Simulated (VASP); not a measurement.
MgAl2C2:

```
Al Mg C
1.0
     3.37700    0.00000    0.00000
    -1.68850    2.92457    0.00000
     0.00000    0.00000    5.81700
Al Mg C
2 1 2
Cartesian
  1.6885 0.9749 3.6222
  0.0000 1.9497 2.1948
  0.0000 0.0000 0.0000
  1.6885 0.9749 1.5438
  0.0000 1.9497 4.2732
```

| Quantity | Value |
| --- | --- |
| Program | VASP 6.6.1 |
| Task | relaxation of cell and atoms |
| Functional | PBEsol |
| Dispersion | rVV10 |
| Potentials or basis | VASP PAW PBE potentials, release 64 (Al, Mg, C) |
| Cutoff | 600 eV |
| k mesh | 7 × 7 × 4 |
| Occupations | fermi-dirac, width 0.05 eV |
| Spin | no spin polarisation |

At the start: pressure 0.3 GPa; volume 11.49 Å³/atom.

Question: Where does the relaxation end?

Answer: Over 10 steps the energy falls by 98.2 meV/atom and the volume is 11.36 Å³/atom (-1.1 %); space group P-3m1 (No. 164, to 0.05 Å).

Step by step:
```
step  energy change (eV)  largest force (eV/Å)  pressure (GPa)  volume (Å³)
   1              0.0000                3.0629            0.27        57.45
   2             -0.4823                0.1421           -1.60        57.61
   3             -0.4826                0.1686           -1.62        57.62
   4             -0.4883                0.1669            0.87        56.65
   5             -0.4886                0.1671            0.40        56.82
   6             -0.4907                0.0440            0.08        56.84
   7             -0.4909                0.0194           -0.03        56.85
   8             -0.4909                0.0200           -0.05        56.85
   9             -0.4910                0.0031           -0.03        56.82
  10             -0.4910                0.0029           -0.02        56.81
```

Final structure:
```cif
data_structure
_symmetry_space_group_name_H-M 'P 1'
_symmetry_Int_Tables_number 1
_cell_length_a 3.3741
_cell_length_b 3.3741
_cell_length_c 5.7622
_cell_angle_alpha 90.000
_cell_angle_beta 90.000
_cell_angle_gamma 120.000
_cell_volume 56.81
loop_
_atom_site_label
_atom_site_type_symbol
_atom_site_fract_x
_atom_site_fract_y
_atom_site_fract_z
_atom_site_occupancy
Al1 Al 0.66667 0.33333 0.65022 1
Al2 Al 0.33333 0.66667 0.34978 1
Mg1 Mg 0.00000 0.00000 0.00000 1
C1 C 0.66667 0.33333 0.26884 1
C2 C 0.33333 0.66667 0.73116 1
```

Caveat: the PAW data sets were made with another functional, which shifts forces and pressure a little.

The VASP run behind this (5 atoms in its input) took 5.3 min on one MPI rank of Intel Xeon Platinum 8488C (Sapphire Rapids). Command: `mpirun -np 1 vasp_std > vasp.out`. The host was shared with other jobs, which can slow a run.
